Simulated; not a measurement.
Settings and field gradients in Sr3ScB3O9

Cell: a structure deposited in the COD, ions relaxed with PBE at fixed cell.

Space group R-3:H (No. 148); a = 12.1350, c = 9.1840 Å, γ = 120.00°.

| site | Wyckoff | site symmetry | x | y | z |
| --- | --- | --- | --- | --- | --- |
| Sr | 18f | 1 | 0.7070 | 0.8038 | 0.6419 |
| Sc7 | 3b | -3. | 0.0000 | 0.0000 | 0.5000 |
| Sc8 | 3a | -3. | 0.0000 | 0.0000 | 0.0000 |
| B | 18f | 1 | 0.1936 | 0.1370 | 0.7667 |
| O15 | 18f | 1 | 0.4889 | 0.7009 | 0.5277 |
| O21 | 18f | 1 | 0.6718 | 0.5984 | 0.5189 |
| O27 | 18f | 1 | 0.0528 | 0.1652 | 0.3807 |

One atom of each set is listed; the run and its k-mesh use a cell of 32 atoms with edges of 7.65, 7.65, 7.65 Å.

Reference run. Computed with an electronic-structure code: DFT, PBE, plane waves and PAW, scalar-relativistic, 420 eV cutoff, Γ-centred 3×3×3 k-points, Fermi–Dirac smearing 0.02 eV.

It gives V_zz (10²¹ V/m²) O21 -6.20 (η 0.45), Sr -4.41 (η 0.51), B 2.56 (η 0.17), among others. Each of these runs changes the input as listed (caps on SCF iterations aside):

A. basis.ecutwfc: not typed → 600 eV; hamiltonian.hubbard: not typed → {sites: [{species: Sc, l: d, u_eff: 3.0}], double_counting: fll}
B. scf.mixing.algorithm: not typed → anderson; scf.mixing.beta: not typed → 0.3

Q: Which of these changes matter for the gradients?

A: 

```json
{"run": "A", "O21 V_zz (η)": "-6.19 (0.45)", "Sr V_zz (η)": "-4.34 (0.53)", "B V_zz (η)": "2.57 (0.17)", "largest change of a gradient tensor, all atoms": "0.23", "note": "converged"}
{"run": "B", "O21 V_zz (η)": "-6.20 (0.45)", "Sr V_zz (η)": "-4.41 (0.51)", "B V_zz (η)": "2.56 (0.17)", "largest change of a gradient tensor, all atoms": "0.00", "note": "converged"}
```

Run A moves them most, on O15 (V_zz from -5.83 to -6.06).

Run A changes basis.ecutwfc, hamiltonian.hubbard together, so the table can't tell their shares apart.

On the reference run: Without spin–orbit coupling (the program notes it for Sr) the gradients can shift by some per cent, and by up to a factor of two, as the program warns.

Timing: 3 timed runs behind this (inputs of 32 atoms) took 50 s to 2.6 min of wall time each, on one thread of Arm Neoverse V1. Launch command: `dft run input.yaml --threads 1 --pin off --max-ram 3072MiB --backend cpu --events-out ev --progress --plain --runs-dir out`. The hosts were shared, so the times are rough. The program was a development build.
